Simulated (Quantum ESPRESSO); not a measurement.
# TaS2 (P-3m1) in Quantum ESPRESSO: settings compared, part 3 of 3

Quantum ESPRESSO 7.5.

## Step 5: Phonons, WC

pw.in reads:

```
&CONTROL
  calculation = 'scf'
  prefix = 'pwscf'
  outdir = './tmp'
  pseudo_dir = './pseudo'
  tprnfor = .true.
  tstress = .true.
  disk_io = 'low'
/
&SYSTEM
  ibrav = 0
  nat = 3
  ntyp = 2
  ecutwfc = 58
  nbnd = 19
  input_dft = 'wc'
  occupations = 'smearing'
  smearing = 'gaussian'
  degauss = 0.01469973
/
&ELECTRONS
  conv_thr = 6d-10
  electron_maxstep = 120
  mixing_beta = 0.5
/
ATOMIC_SPECIES
Ta   180.9479 Ta.upf
S     32.0600 S.upf
CELL_PARAMETERS angstrom
   3.3500000000    0.0000000000    0.0000000000
  -1.6750000000    2.9011851027    0.0000000000
   0.0000000000    0.0000000000    5.8600000000
ATOMIC_POSITIONS crystal
Ta     0.0000000000    0.0000000000    0.0000000000
S      0.6666666667    0.3333333333    0.7500000000
S      0.3333333333    0.6666666667    0.2500000000
K_POINTS automatic
9 9 5 0 0 0
```

relax.in reads:

```
&CONTROL
  calculation = 'vc-relax'
  prefix = 'pwscf'
  outdir = './tmp'
  pseudo_dir = './pseudo'
  tprnfor = .true.
  tstress = .true.
  disk_io = 'low'
  nstep = 40
  forc_conv_thr = 0.0001
  etot_conv_thr = 1d-06
/
&SYSTEM
  ibrav = 0
  nat = 3
  ntyp = 2
  ecutwfc = 58
  nbnd = 19
  input_dft = 'wc'
  occupations = 'smearing'
  smearing = 'gaussian'
  degauss = 0.01469973
/
&ELECTRONS
  conv_thr = 6d-10
  electron_maxstep = 120
  mixing_beta = 0.5
/
&IONS
  ion_dynamics = 'bfgs'
/
&CELL
  cell_dynamics = 'bfgs'
  press = 0
  press_conv_thr = 0.2
/
ATOMIC_SPECIES
Ta   180.9479 Ta.upf
S     32.0600 S.upf
CELL_PARAMETERS angstrom
   3.3500000000    0.0000000000    0.0000000000
  -1.6750000000    2.9011851027    0.0000000000
   0.0000000000    0.0000000000    5.8600000000
ATOMIC_POSITIONS crystal
Ta     0.0000000000    0.0000000000    0.0000000000
S      0.6666666667    0.3333333333    0.7500000000
S      0.3333333333    0.6666666667    0.2500000000
K_POINTS automatic
9 9 5 0 0 0
```

scf2.in reads:

```
&CONTROL
  calculation = 'scf'
  prefix = 'pwscf'
  outdir = './tmp'
  pseudo_dir = './pseudo'
  tprnfor = .true.
  tstress = .true.
  disk_io = 'low'
/
&SYSTEM
  ibrav = 0
  nat = 3
  ntyp = 2
  ecutwfc = 58
  nbnd = 19
  input_dft = 'wc'
  occupations = 'smearing'
  smearing = 'gaussian'
  degauss = 0.01469973
/
&ELECTRONS
  conv_thr = 1d-13
  electron_maxstep = 120
  mixing_beta = 0.5
  startingpot = 'file'
  startingwfc = 'file'
/
ATOMIC_SPECIES
Ta   180.9479 Ta.upf
S     32.0600 S.upf
CELL_PARAMETERS angstrom
   3.3318737214    0.0000000000    0.0000000000
  -1.6659368607    2.8854872849    0.0000000000
   0.0000000000    0.0000000000    5.9207439717
ATOMIC_POSITIONS crystal
Ta     0.0000000000    0.0000000000    0.0000000000
S      0.6666666667    0.3333333333    0.7399825400
S      0.3333333333    0.6666666667    0.2600174600
K_POINTS automatic
9 9 5 0 0 0
```

ph.in reads:

```
phonons of TaS2
&INPUTPH
  prefix = 'pwscf'
  outdir = './tmp'
  tr2_ph = 1d-16
  fildyn = 'dyn'
  niter_ph = 60
  alpha_mix(1) = 0.4
/
0.0000000000 0.0000000000 0.0000000000
```

dynmat.in reads:

```
&INPUT
  fildyn = 'dyn'
  asr = 'crystal'
  filout = 'dynmat.disp'
  fileig = 'dynmat.eig'
/
```

Potentials or basis: PseudoDojo 0.4.1 SR PBE standard.

The run is started by

```bash
OMP_NUM_THREADS=1 pw.x -in pw.in > pw.out
OMP_NUM_THREADS=1 pw.x -in relax.in > relax.out
OMP_NUM_THREADS=1 pw.x -in scf2.in > scf2.out
OMP_NUM_THREADS=1 ph.x -in ph.in > ph.out
OMP_NUM_THREADS=1 dynmat.x -in dynmat.in > dynmat.out
```

pw.out:

```text
This program is part of the open-source Quantum ESPRESSO suite
     for quantum simulation of materials; please cite
         "P. Giannozzi et al., J. Phys.:Condens. Matter 21 395502 (2009);
         "P. Giannozzi et al., J. Phys.:Condens. Matter 29 465901 (2017);
         "P. Giannozzi et al., J. Chem. Phys. 152 154105 (2020);
     in publications or presentations arising from this work. More details at

     IMPORTANT: XC functional enforced from input :
     Exchange-correlation= WC
                           (   1   4  11   4   0   0   0)
     Any further DFT definition will be discarded
     Please, verify this is what you really want

     Message from routine setup:
     using ibrav=0 with symmetry is DISCOURAGED, use correct ibrav instead

     G-vector sticks info
     --------------------
     sticks:   dense  smooth     PW     G-vecs:    dense   smooth      PW
     Sum         649     649    199                22937    22937    3755

     Using Slab Decomposition

     bravais-lattice index     =            0
     lattice parameter (alat)  =       6.3306  a.u.
     unit-cell volume          =     384.3390 (a.u.)^3
     number of atoms/cell      =            3
     number of atomic types    =            2
     number of electrons       =        25.00
     number of Kohn-Sham states=           19
     kinetic-energy cutoff     =      58.0000  Ry
     charge density cutoff     =     232.0000  Ry
     scf convergence threshold =      6.0E-10
     mixing beta               =       0.5000
     number of iterations used =            8  plain     mixing
     Exchange-correlation= WC
                           (   1   4  11   4   0   0   0)

     celldm(1)=   6.330583  celldm(2)=   0.000000  celldm(3)=   0.000000
     celldm(4)=   0.000000  celldm(5)=   0.000000  celldm(6)=   0.000000

     crystal axes: (cart. coord. in units of alat)
               a(1) = (   1.000000   0.000000   0.000000 )
               a(2) = (  -0.500000   0.866025   0.000000 )
               a(3) = (   0.000000   0.000000   1.749254 )

     reciprocal axes: (cart. coord. in units 2 pi/alat)
               b(1) = (  1.000000  0.577350 -0.000000 )
               b(2) = (  0.000000  1.154701  0.000000 )
               b(3) = (  0.000000 -0.000000  0.571672 )

     PseudoPot. # 1 for Ta read from file:
     Ta.upf
     Pseudo is Norm-conserving + core correction, Zval = 13.0
     Generated using ONCVPSP code by D. R. Hamann
     Using radial grid of 1450 points,  8 beta functions with:
                l(1) =   0
                l(2) =   0
                l(3) =   1
                l(4) =   1
                l(5) =   2
                l(6) =   2
                l(7) =   3
                l(8) =   3

     PseudoPot. # 2 for S  read from file:
     S.upf
     Pseudo is Norm-conserving + core correction, Zval =  6.0
     Generated using ONCVPSP code by D. R. Hamann
     Using radial grid of 1146 points,  6 beta functions with:
                l(1) =   0
                l(2) =   0
                l(3) =   1
                l(4) =   1
                l(5) =   2
                l(6) =   2

     atomic species   valence    mass     pseudopotential
     Ta               13.00   180.94790     Ta( 1.00)
     S                 6.00    32.06000     S ( 1.00)

     12 Sym. Ops., with inversion, found

   Cartesian axes

     site n.     atom                  positions (alat units)
         1        Ta     tau(   1) = (   0.0000000   0.0000000   0.0000000  )
         2        S      tau(   2) = (   0.5000000   0.2886751   1.3119403  )
         3        S      tau(   3) = (  -0.0000000   0.5773503   0.4373134  )

     number of k points=    50  Gaussian smearing, width (Ry)=  0.0147
                       cart. coord. in units 2pi/alat
        k(    1) = (   0.0000000   0.0000000   0.0000000), wk =   0.0049383
        k(    2) = (   0.0000000   0.0000000   0.1143345), wk =   0.0098765
        k(    3) = (   0.0000000   0.0000000   0.2286689), wk =   0.0098765
        k(    4) = (   0.0000000   0.1283001   0.0000000), wk =   0.0296296
        k(    5) = (   0.0000000   0.1283001   0.1143345), wk =   0.0296296
        k(    6) = (   0.0000000   0.1283001   0.2286689), wk =   0.0296296
[... 42 lines left out ...]
        k(   49) = (  -0.2222222   0.5132002  -0.1143345), wk =   0.0592593
        k(   50) = (  -0.2222222   0.5132002  -0.2286689), wk =   0.0592593

     Dense  grid:    22937 G-vectors     FFT dimensions: (  32,  32,  54)

     Initial potential from superposition of free atoms

     starting charge      24.9990, renormalised to      25.0000
     Starting wfcs are   18 randomized atomic wfcs +    1 random wfcs

     Self-consistent Calculation

     iteration #  1     ecut=    58.00 Ry     beta= 0.50
     Davidson diagonalization with overlap
     ethr =  1.00E-02,  avg # of iterations =  5.0

     Threshold (ethr) on eigenvalues was too large:
     Diagonalizing with lowered threshold

     Davidson diagonalization with overlap
     ethr =  4.29E-04,  avg # of iterations =  2.4

     total energy              =    -174.38828776 Ry
     estimated scf accuracy    <       0.11511337 Ry
[... 57 lines left out ...]
     iteration # 10     ecut=    58.00 Ry     beta= 0.50
     Davidson diagonalization with overlap
     ethr =  3.71E-12,  avg # of iterations =  3.1

     End of self-consistent calculation

          k = 0.0000 0.0000 0.0000 (  2901 PWs)   bands (ev):

   -58.0485 -24.5760 -24.5368 -24.5368  -4.5986  -2.4951   3.5387   6.2910
     6.2910   9.2335   9.7858   9.7858  10.5631  10.5631  10.8021  14.6520
    14.6520  15.6600  15.9795
[... 291 lines left out ...]
   -58.0342 -24.7970 -24.6824 -24.5107  -2.6389  -2.3028   4.2626   5.0394
     6.0088   6.4958   6.9320   7.5405  11.0371  12.0373  13.0233  14.5313
    16.4858  16.9437  17.8620

     the Fermi energy is    10.5375 ev

!    total energy              =    -174.41266378 Ry
     estimated scf accuracy    <          7.9E-11 Ry
     smearing contrib. (-TS)   =      -0.00248514 Ry
     internal energy E=F+TS    =    -174.41017865 Ry

     The total energy is F=E-TS. E is the sum of the following terms:
     one-electron contribution =     -61.79736114 Ry
     hartree contribution      =      40.32489511 Ry
     xc contribution           =     -42.23332640 Ry
     ewald contribution        =    -110.70438622 Ry

     convergence has been achieved in  10 iterations

     Forces acting on atoms (cartesian axes, Ry/au):

     atom    1 type  1   force =     0.00000000   -0.00000000    0.00000000
     atom    2 type  2   force =     0.00000000   -0.00000000   -0.04195554
     atom    3 type  2   force =    -0.00000000   -0.00000000    0.04195554

     Total force =     0.059334     Total SCF correction =     0.000023

     Computing stress (Cartesian axis) and pressure

          total   stress  (Ry/bohr**3)                   (kbar)     P=       53.86
   0.00025458  -0.00000000  -0.00000000           37.45       -0.00       -0.00
   0.00000000   0.00025458  -0.00000000            0.00       37.45       -0.00
  -0.00000000  -0.00000000   0.00058913           -0.00       -0.00       86.66

=------------------------------------------------------------------------------=
   JOB DONE.
=------------------------------------------------------------------------------=
```

relax.out:

```text
This program is part of the open-source Quantum ESPRESSO suite
     for quantum simulation of materials; please cite
         "P. Giannozzi et al., J. Phys.:Condens. Matter 21 395502 (2009);
         "P. Giannozzi et al., J. Phys.:Condens. Matter 29 465901 (2017);
         "P. Giannozzi et al., J. Chem. Phys. 152 154105 (2020);
[... 985 lines left out ...]
  -0.00000000  -0.00000003   0.00000000           -0.00       -0.00        0.00
   0.00000000   0.00000000   0.00000029            0.00        0.00        0.04

=------------------------------------------------------------------------------=
   JOB DONE.
=------------------------------------------------------------------------------=
```

scf2.out:

```text
This program is part of the open-source Quantum ESPRESSO suite
     for quantum simulation of materials; please cite
         "P. Giannozzi et al., J. Phys.:Condens. Matter 21 395502 (2009);
         "P. Giannozzi et al., J. Phys.:Condens. Matter 29 465901 (2017);
         "P. Giannozzi et al., J. Chem. Phys. 152 154105 (2020);
[... 499 lines left out ...]
  -0.00000000  -0.00000003   0.00000000           -0.00       -0.01        0.00
   0.00000000   0.00000000   0.00000029            0.00        0.00        0.04

=------------------------------------------------------------------------------=
   JOB DONE.
=------------------------------------------------------------------------------=
```

What came out:

```
Free energy                            : -2373.0772 eV
Relaxed volume                         : 18.97 Å³/atom
Relaxed cell                           : a = 3.332 Å, b = 3.332 Å, c = 5.921 Å, α = 90.00°, β = 90.00°, γ = 120.00°
Space group after relaxing (to 0.05 Å) : P-3m1 (No. 164)
Pressure after relaxing                : 0.0 GPa
Band gap on the k mesh                 : none (metal or under the smearing width)
Highest phonon frequency at Γ          : 369 cm⁻¹
```

The path:
```tsv
step	energy change (eV)	largest force (eV/Å)	pressure (GPa)	volume (Å³)
1	0.0000	1.0787	5.39	56.95
2	-0.0592	0.2020	-0.52	58.53
3	-0.0646	0.0952	-0.82	58.44
4	-0.0697	0.0200	-0.63	58.07
5	-0.0711	0.0033	-0.16	57.67
6	-0.0712	0.0157	-0.07	57.62
7	-0.0712	0.0233	-0.01	57.58
8	-0.0713	0.0302	0.04	57.53
9	-0.0714	0.0364	0.10	57.45
10	-0.0715	0.0411	0.16	57.33
11	-0.0717	0.0422	0.20	57.17
12	-0.0719	0.0332	0.21	56.92
13	-0.0719	0.0208	0.14	56.88
14	-0.0720	0.0023	0.02	56.90
15	-0.0720	0.0000	0.00	56.92
```

Final structure:
```cif
data_structure
_symmetry_space_group_name_H-M 'P 1'
_symmetry_Int_Tables_number 1
_cell_length_a 3.3319
_cell_length_b 3.3319
_cell_length_c 5.9207
_cell_angle_alpha 90.000
_cell_angle_beta 90.000
_cell_angle_gamma 120.000
_cell_volume 56.92
loop_
_atom_site_label
_atom_site_type_symbol
_atom_site_fract_x
_atom_site_fract_y
_atom_site_fract_z
_atom_site_occupancy
Ta1 Ta 0.00000 0.00000 0.00000 1
S1 S 0.66667 0.33333 0.73998 1
S2 S 0.33333 0.66667 0.26002 1
```

Levels at points of the mesh, in eV from the Fermi level:
```csv
k point,band 10,band 11,band 12,band 13,band 14,band 15,band 16,band 17
"(0.00, 0.00, 0.00)",-1.23,-0.53,-0.53,-0.01,0.21,0.21,3.85,3.85
```

Phonon frequencies in cm⁻¹ (negative: imaginary):
| q point | frequencies |
| --- | --- |
| (0.000, 0.000, 0.000) | 0 0 2 217 217 263 263 366 369 |

Optical modes at Γ, degenerate ones joined:
```csv
cm⁻¹,components,symmetry,active in
217,2,Eu,IR
263,2,Eg,Raman
366,1,A1g,Raman
369,1,A2u,IR
```

Caveat: the mesh is thin for the phonons of a metal; the potentials were made for another functional, which shifts forces and pressure; the layers were relaxed without a dispersion term, so their spacing and the soft interlayer modes are unreliable; this functional lacks dispersion, which binds the layers, so the pressure and a relaxed spacing across them are unreliable.

## Step 6: Summary

| task | level | cell | k mesh | smearing | iterations | mesh quality | gap on the mesh (eV) | pressure (GPa) |
| --- | --- | --- | --- | --- | --- | --- | --- | --- |
| phonons | PBE+D3(BJ) | relaxed | 9 × 9 × 5 | gaussian 0.136 eV | - | not flagged | none | 0.0 |
| energy-loss spectrum | PBEsol | as given | 6 × 6 × 3 | cold 0.272 eV | 200 | coarse | none | 4.9 |
| phonons | WC | relaxed | 9 × 9 × 5 | gaussian 0.2 eV | - | not flagged | none | 0.0 |

Alike in all rows: potentials or basis PseudoDojo 0.4.1 SR PBE standard; no spin polarisation; cutoff (eV) 789.

Caveats: some runs use coarse meshes; the mesh is thin for the phonons of a metal (some runs); the potentials were made for another functional, which shifts forces and pressure (some runs); this functional lacks dispersion, which binds the layers, so the pressure and a relaxed spacing across them are unreliable (some runs); the Lanczos chain is short for so many electrons, so humps in the spectrum may be artefacts (some runs); the layers were relaxed without a dispersion term, so their spacing and the soft interlayer modes are unreliable (some runs).

Total energies depend on the potentials used, so only differences within one code and one set of settings carry meaning.
